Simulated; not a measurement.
Input and command of a calculation (plane waves; scalar-relativistic PAW potentials unless the input names others):

```yaml
crystal:
  lattice:
    - [3.84461105, 0.0, 0.0]
    - [-1.92230553, 3.32953084, 0.0]
    - [0.0, 0.0, 2.61236506]
  atoms:
    - { symbol: V, position: [0.3333333333, 0.6666666667, 0.0] }
    - { symbol: V, position: [0.6666666667, 0.3333333333, 0.5] }
    - { symbol: V, position: [0.6666666667, 0.3333333333, 0.0] }
    - { symbol: V, position: [0.3333333333, 0.6666666667, 0.5] }
    - { symbol: V, position: [0.2435399789, 0.0, 0.25] }
    - { symbol: V, position: [0.2435399789, 0.2435399789, 0.75] }
    - { symbol: V, position: [0.0, 0.2435399789, 0.25] }
    - { symbol: V, position: [0.7564600211, 0.0, 0.75] }
    - { symbol: V, position: [0.7564600211, 0.7564600211, 0.25] }
    - { symbol: V, position: [0.0, 0.7564600211, 0.75] }
    - { symbol: Ge, position: [0.6078472173, 0.0, 0.25] }
    - { symbol: Ge, position: [0.6078472173, 0.6078472173, 0.75] }
    - { symbol: Ge, position: [0.0, 0.6078472173, 0.25] }
    - { symbol: Ge, position: [0.3921527827, 0.0, 0.75] }
    - { symbol: Ge, position: [0.3921527827, 0.3921527827, 0.25] }
    - { symbol: Ge, position: [0.0, 0.3921527827, 0.75] }
basis:
  ecutwfc: 420
kpoints:
  mp_grid: { grid: [6, 6, 8] }
hamiltonian:
  xc: pbe
scf:
  occupations: { method: gaussian, width: 0.1 }
  max_iter: 75
output:
  forces: true
  eigenvalues: true
  stress: true
```

```bash
dft run input.yaml --threads 1 --pin off --max-ram 2560MiB --backend cpu --events-out ev --progress --plain --runs-dir out
```

Abridged log:
```
Pseudopotentials: kind: paw
Pseudopotential: V, paw, valence charge 13, recommended cutoff 420 eV (normal)
Pseudopotential: Ge, paw, valence charge 14, recommended cutoff 420 eV (normal)
Functional definition: PBE
Crystal: 16 atoms, lattice volume = 33.440 Å³
Basis set: ecut = 420 eV, 657 PW (Γ), exchange–correlation on 54×54×36 points (8 copies of the dense FFT grid, shifted against one another)
Bands: 129, of which v1, the nominal top of the filled ones, is band 107 counted from 1 (106 counted from 0)
Symmetry: 24 space group operations
Space group: P63/mcm (ITA 193), of the structure as read, at distance tolerance 3.2e-5 Å
k-points: 35 of 288
Initial density: superposition of atomic densities (neutral atoms: chi_scale 0, normalization atom), corrected by the library's trained network
Initial wavefunctions: pseudopotential atomic-orbital guess
Functional: x = pbe(κ = 0.804, μ = 0.21951497), c = pbe(β = 0.06672455)
SCF iter   1: F=—  HF=-57494.321789 eV  |F-HF|=—  |Δ(HF+E_count)|=         —  Δρ=7.11e0  dr2=1.16e4  ethr=1.77e-3  ⟨swp⟩=81.1  Hψ=134452  notcnv=0  defer=275
SCF iter   2: F=—  HF=-53963.312084 eV  |F-HF|=—  |Δ(HF+E_count)|=    3.53e3  Δρ=2.60e0  dr2=1.69e3  ethr=1.77e-3  ⟨swp⟩=37.2  Hψ=85576  notcnv=2  defer=687
SCF iter   3: F=—  HF=-53427.406247 eV  |F-HF|=—  |Δ(HF+E_count)|=    5.36e2  Δρ=1.23e0  dr2=3.34e2  ethr=1.77e-3  ⟨swp⟩=37.6  Hψ=53328  notcnv=0  defer=626
SCF iter   4: F=—  HF=-53274.220140 eV  |F-HF|=—  |Δ(HF+E_count)|=    1.53e2  Δρ=2.96e-1  dr2=2.28e1  ethr=1.77e-3  ⟨swp⟩=33.4  Hψ=32638  notcnv=0  defer=603
SCF iter   5: F=—  HF=-53268.449673 eV  |F-HF|=—  |Δ(HF+E_count)|=    5.77e0  Δρ=1.38e-1  dr2=5.01e0  ethr=1.77e-3  ⟨swp⟩=23.1  Hψ=16305  notcnv=0  defer=602
SCF iter   6: F=—  HF=-53267.396228 eV  |F-HF|=—  |Δ(HF+E_count)|=    1.05e0  Δρ=1.60e-2  dr2=4.15e-2  ethr=1.77e-3  ⟨swp⟩=24.7  Hψ=13233  notcnv=0  defer=590
SCF iter   7: F=—  HF=-53267.409394 eV  |F-HF|=—  |Δ(HF+E_count)|=   1.32e-2  Δρ=5.95e-3  dr2=6.45e-3  ethr=1.94e-5  ⟨swp⟩=20.0  Hψ=26136  notcnv=1  defer=568
SCF iter   8: F=—  HF=-53267.407012 eV  |F-HF|=—  |Δ(HF+E_count)|=   2.38e-3  Δρ=9.23e-4  dr2=2.19e-4  ethr=3.02e-6  ⟨swp⟩=12.5  Hψ=16236  notcnv=0  defer=542
SCF iter   9: F=—  HF=-53267.407004 eV  |F-HF|=—  |Δ(HF+E_count)|=   8.91e-6  Δρ=4.54e-4  dr2=5.34e-5  ethr=1.02e-7  ⟨swp⟩=11.8  Hψ=21411  notcnv=0  defer=531
SCF iter  10: F=—  HF=-53267.407598 eV  |F-HF|=—  |Δ(HF+E_count)|=   5.95e-4  Δρ=1.30e-4  dr2=3.86e-6  ethr=2.50e-8  ⟨swp⟩=6.9  Hψ=13203  notcnv=0  defer=530
SCF iter  11: F=—  HF=-53267.407597 eV  |F-HF|=—  |Δ(HF+E_count)|=   1.28e-6  Δρ=3.36e-5  dr2=3.18e-7  ethr=1.80e-9  ⟨swp⟩=11.4  Hψ=19983  notcnv=0  defer=529
SCF iter  12: F=-53267.407599 eV  HF=-53267.407599 eV  |F-HF|=2.20e-8  |Δ(HF+E_count)|=   1.63e-6  Δρ=6.75e-6  dr2=2.23e-8  ethr=4.67e-11  ⟨swp⟩=66.7  Hψ=112243  notcnv=0
SCF 1 converged in 12 iterations: F = -53267.407599 eV  dr2 = 2.23e-8
SCF converged after 12 iterations
Free energy (F): -53267.407599 eV
Harris-Foulkes:  -53267.407599 eV  (|F-HF|=2.20e-8)
Internal energy: -53267.388748 eV  (E = F + TS)
E sigma→0 (E₀):  -53267.398173 eV
Entropy (-TS):   -0.018851 eV (-1.178 meV/atom)
Fermi energy:    105.250632 eV
--- Forces (eV/Å), atoms counted from 1 ---
  atom   1  V      0.00000000     0.00000000     0.00000000
  atom   2  V      0.00000000     0.00000000     0.00000000
  atom   3  V      0.00000000     0.00000000     0.00000000
  atom   4  V      0.00000000     0.00000000     0.00000000
  atom   5  V    -61.78823964    -0.00000005     0.00000000
  atom   6  V    -30.89411978   -53.51018521     0.00000000
  atom   7  V     30.89411986   -53.51018516     0.00000000
  atom   8  V     61.78823964     0.00000005     0.00000000
  atom   9  V     30.89411978    53.51018521     0.00000000
  atom  10  V    -30.89411986    53.51018516     0.00000000
  atom  11  Ge    16.45936143     0.00000001     0.00000000
  atom  12  Ge     8.22968070    14.25422513     0.00000000
  atom  13  Ge    -8.22968073    14.25422512     0.00000000
  atom  14  Ge   -16.45936143    -0.00000001     0.00000000
  atom  15  Ge    -8.22968070   -14.25422513     0.00000000
  atom  16  Ge     8.22968073   -14.25422512     0.00000000
--- Stress (GPa, compression-positive) ---
    13611.411124       0.000000       0.000000
        0.000000   13611.411124       0.000000
        0.000000       0.000000   14073.531832
  P = ⅓ Tr σ = 13765.4514 GPa (137654.514 kbar)
```

Question: The run was meant for a cell not far from equilibrium. What should be changed?

Answer: The fault is a lattice far too small (lattice vectors times 0.529). Setting it back cures it. The run converged all the same, with an energy at zero smearing 102.0 eV/atom above the reference's, pressure 13765.45 GPa, largest force 61.788 eV/Å, no gap on the mesh, so convergence alone doesn't show that an input is right. A reference run of the cell with lattice vectors 7.2653 0.0000 0.0000; -3.6326 6.2919 0.0000; 0.0000 0.0000 4.9367 Å and the atoms in their places converged, and the end of its own relaxation has pressure 0.02 GPa, largest force 0.002 eV/Å, no gap on the mesh.

It took 42 s on 1 thread of Intel(R) Xeon(R) 6975P-C (Granite Rapids), on a shared host, peak memory 0.53 GiB.